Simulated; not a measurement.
Calculated O-17 NMR of the central transition for YPO4

Cell: a structure deposited in the COD, its atoms then relaxed with PBE in this cell.

Space group I4_1/amd:1 (No. 141); a = 6.8947, c = 6.0276 Å.

| site | Wyckoff | site symmetry | x | y | z |
| --- | --- | --- | --- | --- | --- |
| Y | 4a | -4m2 | 0.0000 | 0.5000 | 0.2500 |
| P | 4b | -4m2 | 0.0000 | 0.0000 | 0.5000 |
| O | 16h | .m. | 0.5000 | 0.3242 | 0.8396 |

One atom of each set is listed; the run and its k-mesh use a cell of 12 atoms with edges of 5.73, 5.73, 5.73 Å.

Method: Kohn–Sham DFT, PBE, plane waves and PAW, scalar-relativistic, 420 eV cutoff, Γ-centred 5×5×5 k-points, Fermi–Dirac smearing 0.02 eV.

O-17 has I = 5/2 and Q = -25.58 mb (Pyykkö 2018); at 28.2 T its Larmor frequency is ν₀ = 162.8 MHz. Only the quadrupole interaction is simulated: positions count from each site's isotropic chemical shift, and J coupling is left out, as are shift anisotropy and dipolar coupling, which fast spinning averages.

Simulated pattern of one O site (fast magic-angle spinning, Gaussian broadening 0.1 kHz):

| offset (kHz) | height |
| --- | --- |
| -3.067 | 0 |
| -2.972 | 2 |
| -2.877 | 6 |
| -2.782 | 7 |
| -2.687 | 7 |
| -2.592 | 7 |
| -2.497 | 8 |
| -2.402 | 8 |
| -2.307 | 8 |
| -2.212 | 8 |
| -2.117 | 9 |
| -2.021 | 17 |
| -1.926 | 44 |
| -1.831 | 62 |
| -1.736 | 87 |
| -1.641 | 74 |
| -1.546 | 60 |
| -1.451 | 54 |
| -1.356 | 52 |
| -1.261 | 51 |
| -1.166 | 51 |
| -1.071 | 51 |
| -0.976 | 53 |
| -0.881 | 57 |
| -0.786 | 63 |
| -0.691 | 76 |
| -0.596 | 100 |
| -0.501 | 87 |
| -0.406 | 68 |
| -0.311 | 43 |
| -0.216 | 5 |
| -0.121 | 0 |

(1) Which |C_Q| and η does the pattern imply?

## Answers

(1) The pattern spans 2.65 kHz before broadening and its centre of gravity is at -1.18 kHz, which fixes P_Q; the places of the horns and steps fix η. That gives P_Q = 5.66 MHz, |C_Q| = 5.63 MHz and η = 0.18. The sign of C_Q can't be read from the pattern.

At O V_zz points along its shortest bond, to P (within 4°).

Without spin–orbit coupling (the program notes it for Y) the gradients can shift by some per cent, and by up to a factor of two, as the program warns.

Time and hardware: a run of the calculation behind this (12 atoms in its input) needed 33 s of wall time on one thread of Arm Neoverse V1. The command was `dft run input.yaml --threads 1 --pin off --max-ram 2560MiB --backend cpu --events-out ev --progress --plain --runs-dir out`. The host was shared, and the program was a development build.
